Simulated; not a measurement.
# CsCo2S2 (I4/mmm): reference runs, part 2 of 2

**3. Single point, PBE, collinear spin, ferromagnetic start (atoms moved at random, drawn with an rms of 0.05 Å)**

input.yaml

```yaml
crystal:
  lattice:
    - [-1.8828744169, 1.8828744169, 7.3679823792]
    - [1.8828744169, -1.8828744169, 7.3679823792]
    - [1.8828744169, 1.8828744169, -7.3679823792]
  atoms:
    - { symbol: Cs, position: [0.005903, 0.006366, 0.009708] }
    - { symbol: Co, position: [0.24881, 0.750613, 0.508604], spin: 2.0 }
    - { symbol: Co, position: [0.753664, 0.240862, 0.491823], spin: 2.0 }
    - { symbol: S, position: [0.660249, 0.656754, 0.00116] }
    - { symbol: S, position: [0.357612, 0.341491, 0.002138] }
hamiltonian:
  xc: pbe
  pseudopotentials: { kind: paw }
magnetization:
  spin_polarized: true
kpoints:
  mp_grid: { grid: [10, 10, 10] }
scf:
  occupations: { method: fermi_dirac, width: 0.05 }
output:
  forces: true
  stress: true
  eigenvalues: true
```

Potentials or basis: built-in PAW.

The run is started by

```sh
$ dft run input.yaml --threads 2 --pin off --max-ram 5120MiB --backend cpu --events-out ev --progress --plain --runs-dir out
```

What it wrote:

```text
Warning: RAYON_NUM_THREADS=2 ignored (pool sized by the plan → 2); use --threads N
basis.fft_grid_basis auto: the FFT boxes are laid along the combinations [[1, 0, 1], [0, 1, 1], [0, 0, 1]] of the cell's own vectors, 3.766, 3.766 and 7.834 Å long. The dense box has 27×27×54 points. Along the cell's own vectors, as sized, it would have 54×54×54, 4.00 times as many. basis.fft_grid_basis: typed keeps the cell's own vectors: state it where this run's energies or levels are differenced outside the engine with another run's, or held beside a run that keeps those vectors.
Engine: dft, aarch64-unknown-linux-gnu
Pseudopotentials: kind: paw
Pseudopotential: Cs, paw, valence charge 9, recommended cutoff 420 eV (normal), Cs.paw
Pseudopotential: Co, paw, valence charge 17, recommended cutoff 420 eV (normal), Co.paw
Pseudopotential: S, paw, valence charge 6, recommended cutoff 420 eV (normal), S.paw
Functional definition: PBE
  parameter kappa = 0.804
  parameter beta = 0.06672455060314922
  exchange = pbe_x(kappa = kappa, mu = beta*pi^2/3)
  correlation = pbe_c(beta = beta)
Crystal: 5 atoms, lattice volume = 104.484 Å³
Basis set: ecut = 420 eV, 2005 PW (Γ), FFT grids on a1+a3, a2+a3, a3, exchange–correlation on 54×54×108 points (8 copies of the dense FFT grid, shifted against one another)
Bands: 36, of which v1, the nominal top of the filled ones, is band 28 counted from 1 (27 counted from 0)
Symmetry: 1 space group operations
Space group: P1 (ITA 1), of the structure as read, at distance tolerance 4.7e-5 Å
Magnetic group: BNS 1.1 (UNI 1), of the structure as read, at distance tolerance 4.7e-5 Å
k-points: 504 of 1000 (time reversal used)
Non-local potential: Cs, projectors of the file, l = 0: 3, l = 1: 2, l = 2: 2, l = 3: 2
Non-local potential: Co, projectors of the file, l = 0: 3, l = 1: 2, l = 2: 3, l = 3: 1
Non-local potential: S, projectors of the file, l = 0: 2, l = 1: 2, l = 2: 2
PAW form: soft (Blöchl's): semilocal exchange-correlation on the pseudo side does not see the compensation charge
PAW one-centre angular grid: Cs, 194 points (default); XC on 64 Gauss nodes
PAW one-centre angular grid: Co, 590 points (default); XC on 64 Gauss nodes
PAW one-centre angular grid: S, 110 points (default); XC on 64 Gauss nodes
Initial density: superposition of atomic densities (chi_scale 0.1, normalization cell, long waves kept (reshape's long-wave potential 0.11 eV rms))
[... 30 lines left out ...]
Magnetization: 4.2019 μB (29.6010 up, 25.3990 down)
Absolute magnetization: 4.3278 μB (∫|ρ↑−ρ↓|, with the PAW one-centre terms)
Spin contamination: 0.0499 ħ² per cell (⟨S²⟩ above its minimum at these occupations)
Per-site moments (μB) at R_I (Å): [(0.019204894193035477, 1.4246147480940574), (1.8089171237486275, 0.9399824552762542), (1.8494608854853671, 0.9505221672303542), (0.12444641888222954, 0.9399824552762542), (0.16226661424210342, 0.9672268915194584)]
Free energy (F): -17729.869266 eV
Harris-Foulkes:  -17729.869266 eV  (|F-HF|=1.52e-9)
Internal energy: -17729.831976 eV  (E = F + TS)
E sigma→0 (E₀):  -17729.850621 eV
Entropy (-TS):   -0.037290 eV (-7.458 meV/atom)
Fermi energy:    9.549727 eV
--- Per-component energies (eV) ---
  E_band       = -779.907468
  E_kinetic    = 1257.059814
  E_local      = -11510.881461  (includes V_loc(G=0)·N_el)
  E_nonlocal   = 1008.810495
  E_hartree    = 5095.395988
  E_xc         = -684.051738
  E_vxc        = -708.516956  (∫ρ·V_xc dr)
  E_paw        = -9303.801683  (= ΣΔE_a)
  E_vpaw       = -1017.171981  (= ΣTr[D̂ρ^β])
  E_aug_tail   = 0.000157  (compensation charges beyond the density's cutoff)
  E_ewald      = -3592.363548
  E_smearing   = -0.037290  (= −TS)
  E_closure    = 0.000000  (closes the sum)
  Σ components = -17729.869266   (vs F -17729.869266, Δ=0.00e0)
--- Forces (eV/Å), atoms counted from 1 ---
  atom   1  Cs    -0.04904902     0.00681534    -0.00474691
  atom   2  Co    -0.18450350    -0.01012830     0.56214976
  atom   3  Co     0.21513949     0.08455155     0.07787204
  atom   4  S     -0.10213356     0.03881230     0.57752096
  atom   5  S      0.12054363    -0.12005129    -1.21280101
  max |Σ_I F_I| component: 5.16e-6 eV/Å
--- Stress (GPa, compression-positive) ---
       -1.583516      -0.002099       0.379242
       -0.002099      -1.298049      -0.233217
        0.379242      -0.233217      -3.466012
  P = ⅓ Tr σ = -2.1159 GPa (-21.159 kbar)
--- Band table (eV; the first three rows and the last of 1008) ---
  k-point 0 ↑: bands = ["-86.4726", "-86.4413", "-49.8289", "-49.8135", "-49.7567", "-49.7118", "-49.6881", "-49.6729", "-12.8111", "-4.6039", "-3.8993", "0.5120", "1.0642", "1.0679", "3.7218", "4.7893", "4.8313", "4.9397", "5.7273", "5.8668", "5.9950", "7.5511", "7.6444", "8.0024", "8.0631", "8.2008", "8.5425", "9.0825", "9.8141", "9.9451", "11.4696", "11.9024", "12.6262", "13.6569", "14.2840", "15.3885"]
  k-point 1 ↑: bands = ["-86.4723", "-86.4417", "-49.8261", "-49.8109", "-49.7602", "-49.7141", "-49.6874", "-49.6736", "-12.7758", "-4.5281", "-3.8516", "0.5029", "0.8712", "0.9082", "3.9271", "4.7055", "4.8410", "4.9269", "5.5424", "5.8052", "6.0788", "7.5227", "7.5609", "7.8493", "7.8993", "7.9688", "8.6410", "9.1539", "9.5548", "9.6622", "12.1463", "12.4663", "12.9355", "13.9760", "14.6934", "15.0070"]
  k-point 2 ↑: bands = ["-86.4716", "-86.4424", "-49.8253", "-49.8010", "-49.7693", "-49.7169", "-49.6855", "-49.6754", "-12.6831", "-4.3216", "-3.7310", "0.4844", "0.5155", "0.5288", "4.0173", "4.6800", "4.7603", "4.9943", "5.2146", "5.7289", "6.2962", "7.2349", "7.4309", "7.5206", "7.6123", "7.7014", "8.7300", "9.0628", "9.1266", "9.3831", "13.0198", "13.8001", "13.8255", "14.2394", "14.5187", "15.0850"]
  k-point 503 ↓: bands = ["-84.2839", "-84.2610", "-47.6800", "-47.6465", "-47.6288", "-47.5882", "-47.5797", "-47.5492", "-12.7980", "-4.5188", "-3.5409", "0.4776", "1.0843", "1.0881", "4.4929", "4.9746", "5.5474", "5.7351", "6.3103", "6.4669", "7.5536", "8.8023", "8.9373", "9.1761", "9.8724", "10.0318", "10.0495", "10.5716", "11.0896", "11.1310", "12.1598", "12.9073", "13.0533", "13.6237", "14.8988", "15.7681"]
```

Wall time 7.8 min (2 threads of Arm Neoverse V1, shared host); peak memory 2.4 GiB.

What came out:

| Quantity | Value |
| --- | --- |
| Free energy | -17729.8693 eV |
| Pressure | -2.1 GPa |
| Largest force | 1.225 eV/Å |
| Band gap on the k mesh | none (metal or under the smearing width) |
| Net moment | 4.20 μB per cell |
| Absolute moment | 4.33 μB per cell |
| Site moments | Cs +0.02; Co +1.81, +1.85; S +0.12, +0.16 μB |

Forces on the atoms (eV/Å):
```
Cs  -0.049  0.007 -0.005
Co  -0.185 -0.010  0.562
Co   0.215  0.085  0.078
S   -0.102  0.039  0.578
S    0.121 -0.120 -1.213
```

Levels at points of the mesh, in eV from the Fermi level:
Spin up:
```
              k point  band 28  band 29  band 30  band 31  band 32  band 33
   (0.00, 0.00, 0.00)    -0.47     0.26     0.40     1.92     2.35     3.08
  (0.00, 0.00, -0.50)    -1.78    -0.74    -0.66     2.36     3.53     4.19
  (0.00, -0.50, 0.00)    -0.37    -0.28     0.06     2.73     3.67     4.35
 (0.00, -0.50, -0.50)    -0.46    -0.39    -0.12     2.78     3.70     4.38
  (-0.50, 0.00, 0.00)    -0.50    -0.38    -0.13     2.76     3.69     4.42
 (-0.50, 0.00, -0.50)    -0.40    -0.25     0.02     2.72     3.68     4.36
 (-0.50, -0.50, 0.00)    -1.79    -0.74    -0.66     2.36     3.54     4.19
(-0.50, -0.50, -0.50)    -1.01     0.14     0.27     2.45     2.83     3.31
```
Spin down:
```tsv
k point	band 23	band 24	band 25	band 26	band 27	band 28	band 29	band 30
(0.00, 0.00, 0.00)	-0.60	0.29	0.32	0.45	0.46	1.02	1.65	1.70
(0.00, 0.00, -0.50)	-1.41	-1.24	-0.33	-0.21	0.02	0.26	0.88	0.99
(0.00, -0.50, 0.00)	-0.67	-0.63	-0.61	-0.56	0.92	1.01	1.20	1.42
(0.00, -0.50, -0.50)	-0.79	-0.74	-0.64	-0.59	0.78	0.95	1.07	1.29
(-0.50, 0.00, 0.00)	-0.78	-0.75	-0.64	-0.59	0.81	0.92	1.08	1.28
(-0.50, 0.00, -0.50)	-0.69	-0.63	-0.60	-0.55	0.89	1.04	1.23	1.37
(-0.50, -0.50, 0.00)	-1.41	-1.24	-0.33	-0.21	0.02	0.25	0.88	0.99
(-0.50, -0.50, -0.50)	-0.61	-0.37	0.32	0.48	0.50	1.02	1.54	1.58
```

The run has no spin-orbit coupling, so splittings on Cs are missing.
